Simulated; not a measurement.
# NbCl4: a listed cell, distorted in several ways, part 2 of 2

Aim: see how energy, forces, stress and gap of NbCl4 answer to further strains and shifts, swapped elements, other functionals. Nothing is relaxed unless a step says so.

DFT PBE+D3(BJ), scalar-relativistic, plane waves, PAW.

## Step 5: A distortion of lower symmetry

What differs from the listed cell: strain xx, yy, zz, yz, xz, xy = -1.2, -4.8, -2.4, +1.2, -1.2, +1.0 %; atoms moved by 0.06 Å root mean square, at most 0.07 Å.

Input file input.yaml:

```yaml
crystal:
  lattice:
    - [5.808314297, -3.1916195886, -0.1115384376]
    - [5.873883327, 3.3052410114, -0.0316411076]
    - [-5.4093320388, 0.0194311046, 6.0121718206]
  atoms:
    - { symbol: Nb, position: [0.7783348519, 0.2165889946, -0.0009086366] }
    - { symbol: Nb, position: [0.2216651481, 0.7834110054, 0.0009086366] }
    - { symbol: Cl, position: [0.6742094649, 0.6681853573, 0.1517980864] }
    - { symbol: Cl, position: [0.3257905351, 0.3318146427, 0.8482019136] }
    - { symbol: Cl, position: [0.7752750535, 0.2561310982, 0.2972245103] }
    - { symbol: Cl, position: [0.7468245989, 0.2171340539, 0.7024405453] }
    - { symbol: Cl, position: [0.2247249465, 0.7438689018, 0.7027754897] }
    - { symbol: Cl, position: [0.2531754011, 0.7828659461, 0.2975594547] }
    - { symbol: Cl, position: [0.209578732, 0.2081329437, 0.1858537274] }
    - { symbol: Cl, position: [0.790421268, 0.7918670563, 0.8141462726] }
basis:
  ecutwfc: 420
kpoints:
  mp_grid: { grid: [6, 6, 6] }
hamiltonian:
  xc: pbe
  dispersion: d3bj
scf:
  occupations: { method: gaussian, width: 0.02 }
output:
  forces: true
  stress: true
  eigenvalues: true
  populations: true
  write_density: true
  write_potential: true
  elf: true
  volumetric_format: npy
```

The run is started by

```bash
$ dft run input.yaml --threads 2 --pin off --max-ram 3584MiB --backend cpu --events-out ev --progress --plain --runs-dir out
```

Standard output, shortened:

```text
Warning: RAYON_NUM_THREADS=2 ignored (pool sized by the plan → 2); use --threads N
[...]
Pseudopotentials: kind: paw
Pseudopotential: Nb, paw, valence charge 13, recommended cutoff 420 eV (normal), Nb.paw
Pseudopotential: Cl, paw, valence charge 7, recommended cutoff 420 eV (normal), Cl.paw
Functional definition: PBE
[...]
Crystal: 10 atoms, lattice volume = 225.583 Å³
Basis set: ecut = 420 eV, 4417 PW (Γ), exchange–correlation on 90×96×120 points (8 copies of the dense FFT grid, shifted against one another)
Bands: 51, of which v1, the nominal top of the filled ones, is band 41 counted from 1 (40 counted from 0)
Symmetry: 2 space group operations
Space group: P-1 (ITA 2), of the structure as read, at distance tolerance 6.1e-5 Å
k-points: 112 of 216
[...]
SCF iter   1: F=—  HF=-17754.333544 eV  |F-HF|=—  |Δ(HF+E_count)|=         —  Δρ=3.28e-3  dr2=1.31e-2  ethr=1.77e-3  ⟨swp⟩=7.4  Hψ=23256  notcnv=0  defer=7
[...]
  atom   2  Nb    -0.10046002    -0.01846745    -0.00159611
  atom   3  Cl     2.30449286    -0.63503050     1.89858542
  atom   4  Cl    -2.30449286     0.63503050    -1.89858542
  atom   5  Cl    -0.51147096     0.17952389     0.86902882
  atom   6  Cl     0.51395019     0.30946646    -0.79655333
  atom   7  Cl     0.51147096    -0.17952389    -0.86902882
  atom   8  Cl    -0.51395019    -0.30946646     0.79655333
[...]
--- Stress (GPa, compression-positive) ---
       10.489603      -1.557139       3.475009
       -1.557139      15.660666      -1.594056
        3.475009      -1.594056       9.573440
  P = ⅓ Tr σ = 11.9079 GPa (119.079 kbar)
--- Band table (eV; the first three rows and the last of 112) ---
[...]
--- Löwdin populations: 10 sites ---
  site symbol       q [e]
     0     Nb     12.3104
     1     Nb     12.3104
     2     Cl      7.0926
     3     Cl      7.0926
     4     Cl      7.1954
     5     Cl      7.1989
     6     Cl      7.1954
     7     Cl      7.1989
     8     Cl      6.9749
     9     Cl      6.9749
  spilling = 0.005556 (of n_electrons = 82.000000)
```

Wall time 99 s (2 threads of Arm Neoverse N1, shared host); peak memory 1.1 GiB.

Site by site:

```tsv
atom	Löwdin electrons
Nb1	12.31
Nb2	12.31
Cl3	7.09
Cl4	7.09
Cl5	7.20
Cl6	7.20
Cl7	7.20
Cl8	7.20
Cl9	6.97
Cl10	6.97
```

The Löwdin counts miss 0.46 of the 82 electrons, which the atomic orbitals do not span, so they are no charges.

Density in a lattice plane of the grid's cell (edges 6.63 and 8.09 Å, at 0.208 of the third edge), which holds Nb and Cl.

Ten even steps from '0' (0.01 e/Å³) to '9' (5.16 e/Å³):
```
00000000000014998300
00000000111013552000
00000012221001111110
00000122210000123210
00000122100001332310
00000110000012202210
00000000000013222100
00000000000012210000
00000000000001000000
00000000000000000000
00000000000000000000
00000000000000001111
00000000000000023321
00001221000000232321
00013332000001322310
00230131000002332100
01321310000001111110
12332100000000013431
11110000000000269951
00000000000001798930
```
Columns run along the first of these edges and rows up along the second, over one cell in 20 and 20 even steps from the bottom left corner. Atoms in the plane (fractional): Nb at (0.78, 1.00), Cl at (0.75, 0.70), Cl at (0.21, 0.19).

ELF in the same plane.

Values, 12 rows by 10 columns:
```
0.12 0.02 0.02 0.59 0.81 0.73 0.28 0.75 0.65 0.21
0.53 0.02 0.56 0.89 0.83 0.73 0.10 0.26 0.74 0.83
0.35 0.11 0.85 0.89 0.84 0.26 0.47 0.81 0.60 0.88
0.02 0.31 0.81 0.80 0.30 0.18 0.85 0.56 0.83 0.76
0.01 0.04 0.19 0.09 0.02 0.62 0.88 0.88 0.73 0.05
0.31 0.03 0.01 0.00 0.02 0.27 0.60 0.32 0.03 0.33
0.75 0.09 0.01 0.18 0.15 0.02 0.01 0.16 0.80 0.87
0.65 0.05 0.64 0.86 0.78 0.11 0.18 0.86 0.79 0.86
0.13 0.67 0.81 0.83 0.81 0.03 0.75 0.83 0.64 0.81
0.21 0.81 0.31 0.88 0.40 0.11 0.80 0.84 0.64 0.15
0.36 0.84 0.87 0.64 0.02 0.09 0.39 0.25 0.73 0.67
0.28 0.57 0.30 0.01 0.14 0.22 0.10 0.74 0.17 0.53
```
Columns run along the first of these edges and rows up along the second, over one cell in 10 and 12 even steps from the bottom left corner. Atoms in the plane (fractional): Nb at (0.78, 1.00), Cl at (0.75, 0.70), Cl at (0.21, 0.19).

Both are smooth fields of the valence electrons: close to the nuclei they are not physical.

The highest ELF values outside the cores: 0.91 beside Cl, off the lines to its neighbours, 0.8 Å from Cl; 0.89 in the shell around Cl, 0.8 Å from Cl; 0.53 on the Nb–Nb line, 1.4 Å from Nb.

Sizes of the forces (eV/Å): Nb1 0.10, Nb2 0.10, Cl3 3.05, Cl4 3.05, Cl5 1.02, Cl6 1.00, Cl7 1.02, Cl8 1.00, Cl9 2.82, Cl10 2.82.

## Step 6: Substitution of an element, cell strained: Cl → Br, first probe

The change: Br takes all sites of Cl, and lengths are scaled by 1.076 as a first guess of the size; strain xx, yy, zz, yz, xz, xy = -2.7, +0.9, -6.9, +0.0, +1.5, +0.0 %; atoms moved by 0.06 Å root mean square, at most 0.07 Å.

Input file input.yaml:

```yaml
crystal:
  lattice:
    - [6.1870004457, -3.7023575716, 0.0951807096]
    - [6.1870004457, 3.7023575716, 0.0951807096]
    - [-5.5534676235, 0.0, 6.0124653193]
  atoms:
    - { symbol: Nb, position: [0.7849595139, 0.2150404861, 0.0] }
    - { symbol: Nb, position: [0.2150404861, 0.7849595139, 0.0] }
    - { symbol: Br, position: [0.6668750302, 0.6668750302, 0.1499496468] }
    - { symbol: Br, position: [0.3331249698, 0.3331249698, 0.8500503532] }
    - { symbol: Br, position: [0.7739752494, 0.2602688056, 0.2909748729] }
    - { symbol: Br, position: [0.7397311944, 0.2260247506, 0.7090251271] }
    - { symbol: Br, position: [0.2260247506, 0.7397311944, 0.7090251271] }
    - { symbol: Br, position: [0.2602688056, 0.7739752494, 0.2909748729] }
    - { symbol: Br, position: [0.2178428172, 0.2178428172, 0.1854374911] }
    - { symbol: Br, position: [0.7821571828, 0.7821571828, 0.8145625089] }
basis:
  ecutwfc: 420
kpoints:
  mp_grid: { grid: [4, 4, 4] }
hamiltonian:
  xc: pbe
  dispersion: d3bj
scf:
  occupations: { method: gaussian, width: 0.1 }
output:
  forces: true
  stress: true
  eigenvalues: true
```

The run is started by

```bash
$ dft run input.yaml --threads 2 --pin off --max-ram 3584MiB --backend cpu --events-out ev --progress --plain --runs-dir out
```

Standard output, shortened:

```text
Warning: RAYON_NUM_THREADS=2 ignored (pool sized by the plan → 2); use --threads N
[...]
Pseudopotentials: kind: paw
Pseudopotential: Nb, paw, valence charge 13, recommended cutoff 420 eV (normal), Nb.paw
Pseudopotential: Br, paw, valence charge 7, recommended cutoff 420 eV (normal), Br.paw
Functional definition: PBE
[...]
Crystal: 10 atoms, lattice volume = 279.363 Å³
Basis set: ecut = 420 eV, 5459 PW (Γ), exchange–correlation on 100×100×120 points (8 copies of the dense FFT grid, shifted against one another)
Bands: 51, of which v1, the nominal top of the filled ones, is band 41 counted from 1 (40 counted from 0)
Symmetry: 4 space group operations
Space group: C2/m (ITA 12), of the structure as read, at distance tolerance 6.5e-5 Å
k-points: 24 of 64
[...]
SCF iter   1: F=—  HF=-31379.770480 eV  |F-HF|=—  |Δ(HF+E_count)|=         —  Δρ=2.61e-3  dr2=1.39e-2  ethr=1.77e-3  ⟨swp⟩=11.2  Hψ=6461  notcnv=0
[...]
SCF iter   7: F=-31379.774338 eV  HF=-31379.774338 eV  |F-HF|=1.29e-8  |Δ(HF+E_count)|=   1.12e-7  Δρ=3.72e-6  dr2=7.31e-8  ethr=1.22e-10  ⟨swp⟩=4.4  Hψ=5185  notcnv=0
[...]
SCF converged after 7 iterations
Free energy (F): -31379.774338 eV
[...]
E sigma→0 (E₀):  -31379.774338 eV
Fermi energy:    5.849032 eV
[...]
--- Forces (eV/Å), atoms counted from 1 ---
  atom   1  Nb     0.00000000    -1.28940777     0.00000000
  atom   2  Nb    -0.00000000     1.28940777    -0.00000000
  atom   3  Br     1.57385661    -0.00000000     1.45989337
  atom   4  Br    -1.57385661     0.00000000    -1.45989337
  atom   5  Br    -2.50628738     0.19533660     3.50135949
  atom   6  Br     2.50628738     0.19533660    -3.50135949
  atom   7  Br     2.50628738    -0.19533660    -3.50135949
  atom   8  Br    -2.50628738    -0.19533660     3.50135949
[...]
--- Stress (GPa, compression-positive) ---
       10.367132      -0.000000      -8.435042
       -0.000000       2.125991       0.000000
       -8.435042       0.000000      16.260771
  P = ⅓ Tr σ = 9.5846 GPa (95.846 kbar)
--- Band table (eV; the first three rows and the last of 24) ---
[...]
```

Wall time 20 s (2 threads of Arm Neoverse N1, shared host); peak memory 0.67 GiB.

## Step 7: One element swapped, cell strained: Cl → Br

input.yaml: that of step 6 with these lines changed.

```diff
@@ -19,3 +19,3 @@
 kpoints:
-  mp_grid: { grid: [4, 4, 4] }
+  mp_grid: { grid: [6, 6, 6] }
 hamiltonian:
@@ -24,3 +24,3 @@
 scf:
-  occupations: { method: gaussian, width: 0.1 }
+  occupations: { method: gaussian, width: 0.02 }
 output:
@@ -29 +29,2 @@
   eigenvalues: true
+  populations: true
```

The run is started by

```bash
$ dft run input.yaml --threads 2 --pin off --max-ram 3584MiB --backend cpu --events-out ev --progress --plain --runs-dir out
```

Standard output, shortened:

```text
Warning: RAYON_NUM_THREADS=2 ignored (pool sized by the plan → 2); use --threads N
[...]
Pseudopotentials: kind: paw
Pseudopotential: Nb, paw, valence charge 13, recommended cutoff 420 eV (normal), Nb.paw
Pseudopotential: Br, paw, valence charge 7, recommended cutoff 420 eV (normal), Br.paw
Functional definition: PBE
[...]
Crystal: 10 atoms, lattice volume = 279.363 Å³
Basis set: ecut = 420 eV, 5459 PW (Γ), exchange–correlation on 100×100×120 points (8 copies of the dense FFT grid, shifted against one another)
Bands: 51, of which v1, the nominal top of the filled ones, is band 41 counted from 1 (40 counted from 0)
Symmetry: 4 space group operations
Space group: C2/m (ITA 12), of the structure as read, at distance tolerance 6.5e-5 Å
k-points: 68 of 216
[...]
SCF iter   1: F=—  HF=-31379.772718 eV  |F-HF|=—  |Δ(HF+E_count)|=         —  Δρ=2.62e-3  dr2=1.47e-2  ethr=1.77e-3  ⟨swp⟩=11.6  Hψ=18401  notcnv=0  defer=4
[...]
  atom   2  Nb    -0.00000000     1.28824150    -0.00000000
  atom   3  Br     1.57192414    -0.00000000     1.45838563
  atom   4  Br    -1.57192414     0.00000000    -1.45838563
  atom   5  Br    -2.50647523     0.19521797     3.50151923
  atom   6  Br     2.50647523     0.19521797    -3.50151923
  atom   7  Br     2.50647523    -0.19521797    -3.50151923
  atom   8  Br    -2.50647523    -0.19521797     3.50151923
[...]
--- Stress (GPa, compression-positive) ---
       10.363843      -0.000000      -8.437397
       -0.000000       2.126918       0.000000
       -8.437397       0.000000      16.257751
  P = ⅓ Tr σ = 9.5828 GPa (95.828 kbar)
--- Band table (eV; the first three rows and the last of 68) ---
[...]
--- Löwdin populations: 10 sites ---
  site symbol       q [e]
     0     Nb     12.6794
     1     Nb     12.6794
     2     Br      7.1271
     3     Br      7.1271
     4     Br      6.9866
     5     Br      6.9866
     6     Br      6.9866
     7     Br      6.9866
     8     Br      7.0120
     9     Br      7.0120
  spilling = 0.005082 (of n_electrons = 82.000000)
```

Wall time 73 s (2 threads of Arm Neoverse N1, shared host); peak memory 0.95 GiB.

Site by site:

```tsv
atom	Löwdin electrons
Nb1	12.68
Nb2	12.68
Br3	7.13
Br4	7.13
Br5	6.99
Br6	6.99
Br7	6.99
Br8	6.99
Br9	7.01
Br10	7.01
```

The Löwdin counts miss 0.42 of the 82 electrons, which the atomic orbitals do not span, so they are no charges.

## Step 8: Results

What follows sums up all 2 parts.

| step | case | energy (meV/atom) | pressure (GPa) | largest force (eV/Å) | gap on the mesh (eV) |
| --- | --- | --- | --- | --- | --- |
|  | listed cell, run earlier | 0 | 3.6 | 1.92 | 0.86 |
| 2 | a change within a subgroup | +78.8 | -4.0 | 1.51 | 0.73 |
| 3 | functional and cell changed: PBEsol | n/a | 1.0 | 1.31 | 0.82 |
| 5 | a distortion of lower symmetry | +104.8 | 11.9 | 3.05 | 0.93 |
| 7 | one element swapped, cell strained: Cl → Br | n/a | 9.6 | 4.31 | 0.77 |

Energies are counted from the listed cell, with the smearing taken to zero. Other atoms or functionals have another zero of energy (n/a). 

In words: The listed cell carries 3.6 GPa and forces up to 1.92 eV/Å at this level, so it is not this functional's equilibrium. The comparable points lie above the listed cell. The costliest is step 5, at 105 meV/atom. Among the distorted cells of the listed formula and level the largest force, 3.05 eV/Å, comes in step 5, shared by 2 atoms. Among the distorted cells of the listed formula and level the gap runs from 0.73 eV to 0.93 eV.

These are semilocal Kohn-Sham gaps, which aren't the measured quantity. Such gaps usually fall short of the measured ones.
